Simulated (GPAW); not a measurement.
# CuAu3 (Pm-3m) in GPAW: equation of state with r2SCAN

Aim: the equation of state of CuAu3 with r2SCAN.

Everything below comes from runs of GPAW 26.7.0. Logs are shortened: lines on timing, memory, paths and dates and some standing lists are left out, and cuts for length are marked. The log counts tension as positive stress, the text compression.

## 1. The structure

Symmetry: Pm-3m, No. 221, cubic system. The conventional cell has a = 3.980 Å, b = 3.980 Å, c = 3.980 Å, α = 90.00°, β = 90.00°, γ = 90.00°. Au (site symmetry 4/mmm) has 8 Au at 2.81 Å and 4 Cu at 2.81 Å as nearest neighbours. Cu (site symmetry m-3m) is surrounded by 12 Au at 2.81 Å.

## 2. Equation of state, r2SCAN

File run.py:

```python
from ase import Atoms
from ase.eos import EquationOfState
from ase.io import Trajectory
from ase.units import GPa
from gpaw import GPAW, PW

atoms = Atoms(['Au', 'Au', 'Au', 'Cu'],
              cell=[[3.98, 0.0, 0.0],
                    [0.0, 3.98, 0.0],
                    [0.0, 0.0, 3.98]],
              scaled_positions=[[0.5, 0.5, 0.0],
                                [0.5, 0.0, 0.5],
                                [0.0, 0.5, 0.5],
                                [0.0, 0.0, 0.0]],
              pbc=True)

traj = Trajectory('eos.traj', 'w')
volumes, energies = [], []
for x in [0.94, 0.96, 0.98, 1.0, 1.02, 1.04, 1.06]:
    a = atoms.copy()
    a.set_cell(atoms.cell * x**(1 / 3), scale_atoms=True)
    calc = GPAW(mode=PW(600),
                xc='MGGA_X_R2SCAN+MGGA_C_R2SCAN',
                kpts={'size': (7, 7, 7), 'gamma': True},
                occupations={'name': 'fermi-dirac', 'width': 0.05},
                nbands=42,
                convergence={'density': 1e-05, 'energy': 1e-05},
                maxiter=150,
                txt=f'eos-{x:.2f}.txt')
    a.calc = calc
    energies.append(a.get_potential_energy(force_consistent=True))
    volumes.append(a.get_volume())
    p = -a.get_stress()[:3].mean() / GPa
    calc.write(f'eos-{x:.2f}.gpw')
    traj.write(a)
    print(f'{x:.2f} {volumes[-1]:10.4f} A^3 {energies[-1]:14.6f} eV {p:9.3f} GPa', flush=True)

v0, e0, B = EquationOfState(volumes, energies, eos='birchmurnaghan').fit()
print(f'V0 = {v0:.4f} A^3, E0 = {e0:.6f} eV, B0 = {B / GPa:.2f} GPa')
```

Potentials or basis: GPAW PAW data sets (gpaw-data 1.2.1), pw.

The run is started by

```sh
OMP_NUM_THREADS=1 python run.py
```

Log:

```text
__  _  _
 | _ |_)|_||  |
 |__||  | ||/\| - 26.7.0

Input parameters:
  mode=PW(ecut=600.0),
  convergence={'density': 1e-05, 'energy': 1e-05},
  kpts=MonkhorstPack(size=(7, 7, 7), gamma=True),
  maxiter=150,
  nbands=42,
  occupations=Occupations(name='fermi-dirac', width=0.05),
  xc=XC(name='MGGA_X_R2SCAN+MGGA_C_R2SCAN')

Diagonalizing LCAO Hamiltonian
Converting LCAO to pw mode
   .---------.
  /|         |
 * |         |
 |Au         |
 | |         |
 | .--Au-----.
 |/    Au   /
 Cu--------*

Atoms  # Å, Bohr magnetons
|   | symbol |        x |        y |        z |    initial magnetic moments |
|---|--------|----------|----------|----------|-----------------------------|
| 0 |     Au | 1.949376 | 1.949376 | 0.000000 | ( 0.0000,  0.0000,  0.0000) |
| 1 |     Au | 1.949376 | 0.000000 | 1.949376 | ( 0.0000,  0.0000,  0.0000) |
| 2 |     Au | 0.000000 | 1.949376 | 1.949376 | ( 0.0000,  0.0000,  0.0000) |
| 3 |     Cu | 0.000000 | 0.000000 | 0.000000 | ( 0.0000,  0.0000,  0.0000) |

Unit cell  # Å
| periodic |        x |        y |        z |  lengths |    angles |
|----------|----------|----------|----------|----------|-----------|
|      yes | 3.898753 | 0.000000 | 0.000000 | 3.898753 | 90.000000 |
|      yes | 0.000000 | 3.898753 | 0.000000 | 3.898753 | 90.000000 |
|      yes | 0.000000 | 0.000000 | 3.898753 | 3.898753 | 90.000000 |

Number of symmetries: 48
Symmetry operations  # r_c * U_cc + t_c -> r_c
|    | kind |            matrix            |
|----|------|------------------------------|
|  0 |  E   |  1, 0, 0,  0, 1, 0,  0, 0, 1 |
|  1 |  σ   |  1, 0, 0,  0, 1, 0,  0, 0,-1 |
|  2 |  σ   |  1, 0, 0,  0, 0, 1,  0, 1, 0 |
|  3 |  C4  |  1, 0, 0,  0, 0, 1,  0,-1, 0 |
|  4 |  C4  |  1, 0, 0,  0, 0,-1,  0, 1, 0 |
|  5 |  σ   |  1, 0, 0,  0, 0,-1,  0,-1, 0 |
|  6 |  σ   |  1, 0, 0,  0,-1, 0,  0, 0, 1 |
|  7 |  C2  |  1, 0, 0,  0,-1, 0,  0, 0,-1 |
|  8 |  σ   |  0, 1, 0,  1, 0, 0,  0, 0, 1 |
|  9 |  C2  |  0, 1, 0,  1, 0, 0,  0, 0,-1 |
| 10 |  C3  |  0, 1, 0,  0, 0, 1,  1, 0, 0 |
| 11 |  S6  |  0, 1, 0,  0, 0, 1, -1, 0, 0 |
| 12 |  S6  |  0, 1, 0,  0, 0,-1,  1, 0, 0 |
| 13 |  C3  |  0, 1, 0,  0, 0,-1, -1, 0, 0 |
| 14 |  C4  |  0, 1, 0, -1, 0, 0,  0, 0, 1 |
| 15 |  S4  |  0, 1, 0, -1, 0, 0,  0, 0,-1 |
| 16 |  C3  |  0, 0, 1,  1, 0, 0,  0, 1, 0 |
| 17 |  S6  |  0, 0, 1,  1, 0, 0,  0,-1, 0 |
| 18 |  σ   |  0, 0, 1,  0, 1, 0,  1, 0, 0 |
| 19 |  C4  |  0, 0, 1,  0, 1, 0, -1, 0, 0 |
| 20 |  C2  |  0, 0, 1,  0,-1, 0,  1, 0, 0 |
| 21 |  S4  |  0, 0, 1,  0,-1, 0, -1, 0, 0 |
| 22 |  S6  |  0, 0, 1, -1, 0, 0,  0, 1, 0 |
| 23 |  C3  |  0, 0, 1, -1, 0, 0,  0,-1, 0 |
| 24 |  S6  |  0, 0,-1,  1, 0, 0,  0, 1, 0 |
| 25 |  C3  |  0, 0,-1,  1, 0, 0,  0,-1, 0 |
| 26 |  C4  |  0, 0,-1,  0, 1, 0,  1, 0, 0 |
| 27 |  σ   |  0, 0,-1,  0, 1, 0, -1, 0, 0 |
| 28 |  S4  |  0, 0,-1,  0,-1, 0,  1, 0, 0 |
| 29 |  C2  |  0, 0,-1,  0,-1, 0, -1, 0, 0 |
| 30 |  C3  |  0, 0,-1, -1, 0, 0,  0, 1, 0 |
| 31 |  S6  |  0, 0,-1, -1, 0, 0,  0,-1, 0 |
| 32 |  C4  |  0,-1, 0,  1, 0, 0,  0, 0, 1 |
| 33 |  S4  |  0,-1, 0,  1, 0, 0,  0, 0,-1 |
| 34 |  S6  |  0,-1, 0,  0, 0, 1,  1, 0, 0 |
| 35 |  C3  |  0,-1, 0,  0, 0, 1, -1, 0, 0 |
| 36 |  C3  |  0,-1, 0,  0, 0,-1,  1, 0, 0 |
| 37 |  S6  |  0,-1, 0,  0, 0,-1, -1, 0, 0 |
| 38 |  σ   |  0,-1, 0, -1, 0, 0,  0, 0, 1 |
| 39 |  C2  |  0,-1, 0, -1, 0, 0,  0, 0,-1 |
| 40 |  σ   | -1, 0, 0,  0, 1, 0,  0, 0, 1 |
| 41 |  C2  | -1, 0, 0,  0, 1, 0,  0, 0,-1 |
| 42 |  C2  | -1, 0, 0,  0, 0, 1,  0, 1, 0 |
| 43 |  S4  | -1, 0, 0,  0, 0, 1,  0,-1, 0 |
[... 71 lines left out ...]
    |    s |        |      21.484 |    1.323 |
    |    p |        |      26.436 |    1.323 |
    |    d |        |      20.321 |    1.323 |

    Using partial waves for Au as LCAO basis

  Cu:
    name:    Copper
    Z:       29.0
    valence: 11
    core:    18
    charge:  0.0  # [|e|]
    compensation charges:
      type: gauss
      rc: 0.33  # [Å]
      lmax: 2
    cutoffs:
      filter: 2.06  # [Å]
      core: 2.43  # [Å]
    projectors
    | kind |    occ | energy [eV] | rcut [Å] |
    |------|--------|-------------|----------|
    |   4s |  1.000 |      -4.609 |    1.164 |
    |   4p |  0.000 |      -0.698 |    1.164 |
    |   3d | 10.000 |      -5.039 |    1.058 |
    |    s |        |      22.603 |    1.164 |
    |    p |        |      26.513 |    1.164 |
    |    d |        |      22.172 |    1.058 |

    Using partial waves for Cu as LCAO basis

Reference energy: -1594816.265169  # eV

eigensolver:
  PPCG
  Converge bands: occupied
  niter=2

density mixing:
  MSR1-Mixer
  Pratt-step length: 0.05
  Maximum mixing coefficient: 0.75
  Old densities: 10
  SVD Regularization: 0.005
  Good broyden scale: 1.0
  Trust region scale: 1.0
  Backstep threshold: 4.0
  History deletion threshold: 6.0
  Fourier metric: weight=20.0, sigma=0.015

occupation numbers:
  Fermi-Dirac:
    width: 0.0500  # eV

poisson solver:
  ecut: 4800.0  # eV

xc functional:
  name: MGGA_X_R2SCAN+MGGA_C_R2SCAN with 2 nearest neighbor stencil

convergence criteria:
- Maximum integral of absolute [dens]ity change: 1e-05 electrons / valence electron
- Maximum [total energy] change in last 3 cyles: 1e-05 eV / valence electron
- Maximum integral of absolute [eigenst]ate change: 4e-08 eV^2 / valence electron
maximum number of iterations: 150

SCF iterations
|iter     | |      energy | eigst |  dens |
|---------|-|-------------|-------|-------|
|iter:   1| |  -70.498203 | +0.12 |       |
|iter:   2| |  -67.631379 | -1.27 | -1.12 |
|iter:   3| |  -67.363655 | -2.57 | -1.24 |
|iter:   4| |  -67.226220 | -2.61 | -1.43 |
|iter:   5| |  -67.204216 | -2.59 | -1.71 |
|iter:   6| |  -67.207725 | -3.54 | -2.29 |
|iter:   7| |  -67.209537 | -3.37 | -2.46 |
|iter:   8| |  -67.209066 | -5.06 | -2.92 |
|iter:   9| |  -67.208999 | -5.86 | -3.73 |
|iter:  10| |  -67.208989c| -6.74 | -3.95 |
|iter:  11| |  -67.208989c| -8.09c| -4.53 |
|iter:  12| |  -67.208990c| -8.55c| -4.84 |
|iter:  13| |  -67.208990c| -9.33c| -5.73c|

Converged in 13 steps
Energy contributions relative to reference atoms: (reference = -1594816.265169)

Energy contributions:
  Kinetic:          50.496240
  Coulomb:         -48.692080
  Zero:              0.529180
  External:          0.000000
  Xc:              -69.536767
  Entropy:          -0.011124
  Spinorbit:         0.000000
  ----------------------------
  Free energy:     -67.214552
  Extrapolated:    -67.208990

dipole moment: (-21.624949, -21.624949, -21.624949)  # |e|*Ang

Fermi level: 10.606
Eigenvalues  # (at kpt = [0.000, 0.000, 0.000])
| band index |      eig [eV] | occ [0-2] |
|------------|---------------|-----------|
|          0 |        -0.254 |     2.000 |
|        ... |               |           |
|         13 |         8.706 |     2.000 |
|         14 |         8.706 |     2.000 |
|         15 |         8.903 |     2.000 |
|         16 |         8.903 |     2.000 |
|         17 |         8.903 |     2.000 |
|         18 |         8.965 |     2.000 |
[... 8 lines left out ...]
|         27 |        21.497 |     0.000 |
|         28 |        21.497 |     0.000 |
|        ... |               |           |
|         41 |        32.677 |     0.000 |

No gap
No difference between direct/indirect transitions

Stress tensor  # eV/Ang^3
|         x |         y |         z |
|-----------|-----------|-----------|
| -0.128793 |  0.000000 |  0.000000 |
|  0.000000 | -0.128793 |  0.000000 |
|  0.000000 |  0.000000 | -0.128793 |

# Writing to eos-0.94.gpw (mode='')
```

eos-0.98.txt:

```text
SCF iterations
|iter     | |      energy | eigst |  dens |
|---------|-|-------------|-------|-------|
|iter:   1| |  -70.970083 | +0.07 |       |
|iter:   2| |  -67.847097 | -1.27 | -1.11 |
|iter:   3| |  -67.602485 | -2.62 | -1.25 |
|iter:   4| |  -67.460446 | -2.58 | -1.42 |
|iter:   5| |  -67.444347 | -2.61 | -1.71 |
[... 46 lines left out ...]
|         27 |        20.628 |     0.000 |
|         28 |        20.628 |     0.000 |
|        ... |               |           |
|         41 |        31.573 |     0.000 |

No gap
No difference between direct/indirect transitions

Stress tensor  # eV/Ang^3
|         x |         y |         z |
|-----------|-----------|-----------|
| -0.065882 |  0.000000 |  0.000000 |
|  0.000000 | -0.065882 |  0.000000 |
|  0.000000 |  0.000000 | -0.065882 |

# Writing to eos-0.98.gpw (mode='')
```

Run time: 16 min. Hardware: 1 thread of Intel Xeon at 2.70GHz, shared host; peak memory 1.5 GiB.

What came out:

```
Equilibrium volume : 16.37 Å³/atom (rough: see the caveat)
Bulk modulus       : 152 GPa (rough)
```

Energy against volume, from the lowest point:
```tsv
volume (Å³/atom)	energy (meV/atom)
14.816	89.51
15.131	54.12
15.446	28.64
15.761	11.85
16.076	2.64
16.392	0.00
16.707	3.03
```

Caveat: with these Cu and Au data sets, volumes or pressures lay over 1.5 % or 2 GPa off other programs in two to four cells of ten; the PAW data sets were made with another functional, which shifts forces and pressure a little. The run has no spin-orbit coupling, so splittings on Au are missing.
